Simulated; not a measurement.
Compressing PtGe$_{2}$: a fit and a missing row

PtGe$_{2}$, Pnnm, a = 5.825 Å, b = 6.273 Å, c = 2.998 Å. The structure is a COD entry; whether it is the stable form wasn't checked. The program: PBE, PAW, 420 eV, Γ-centred 6×6×12 mesh on 6 atoms, Gaussian smearing 0.10 eV; no spin polarisation. Shape and atoms are relaxed at each volume; pressure is positive in compression.

```tsv
V (Å³/atom)	P (GPa)
16.067	?
16.615	12.89
17.162	7.65
17.710	3.42
18.258	0.00
18.806	-2.48
19.353	-4.32
```

Task: Take V0 = 18.258 Å³/atom, fit the third-order Birch–Murnaghan form to the other rows, and predict the missing pressure.

Result: With the Eulerian strain f = ½[(V0/V)^(2/3) − 1] and y = P/[3f(1 + 2f)^(5/2)], the form is the line y = B0 + 1.5 B0 (B0′ − 4) f. Rows (f, y): 0.03244, 113.2; 0.02107, 109.2; 0.01026, 105.6; -0.00976, 89.0; -0.01904, 83.3. Means f = 0.006994, y = 100.06; Σ(Δf)² = 0.001815, ΣΔfΔy = 1.103; the slope is their ratio. y = 95.81 + 607.6 f GPa, so B0 = 95.8 GPa and B0′ = 4 + 2 × (607.6)/(3 × 95.81) = 8.23. At V = 16.067, f = 0.04448, y = 122.84 and P = 20.28 GPa. The run gave 19.34 GPa, so the fit is 0.94 GPa too high, 4 % of the span of the series, against an rms of 0.13 GPa on the fitted rows. The row lies outside the fitted range. The points of y bend away from a line: a fourth-order term fitted to them gives P = 19.06 GPa at this row's volume (the line 20.28, the run 19.34). With a term in f² added B0′ becomes 8.70, so this figure hangs on the form. A B0′ outside 2 to 8 is unusual except in layered or molecular crystals, and here it hangs on few rows.

Spin–orbit coupling is left out, which can shift energies with elements as heavy as these.

PtGe$_{2}$ stiffens steadily on compression, as expected when short-range repulsion between filled shells grows faster than the bonding between Pt d and Ge p states. The overshoot at the missing row, however, probably says more about the fit than about the crystal. The three compressed rows of y lie close to a line of gentler slope than the fitted one, and the run's 19.34 GPa nearly continues it. The steep part lies in the expanded rows and in the step across V0, and these raise the fitted slope and with it B0′.

Since y divides the pressure by the strain, a small error in V0 or in the zero of pressure moves the two sides in opposite directions and could produce such a step. A real change in how the cell shape and atomic positions relax on expansion is also possible, and the pressures alone can't separate the two. The value of 8.23 is therefore no sign of layered or molecular bonding, whereas a moderately stiff framework, with B0 near 95.8 GPa, is the safer reading.

Wall-clock times with 6 atoms in the input, where recorded: PBE cell relaxation, 78 s on one thread of AMD EPYC 9R45 (Zen 5); PBE fixed-volume relaxation (6 runs), 2.9 to 4.9 min each on one thread of Intel Xeon at 2.7 GHz. Launch command: `dft run input.yaml --threads 1 --pin off --max-ram 2560MiB --backend cpu --events-out ev --progress --plain --runs-dir out`. This isn't a like-for-like benchmark. The hosts were shared, so the times are rough. The program was a development build.
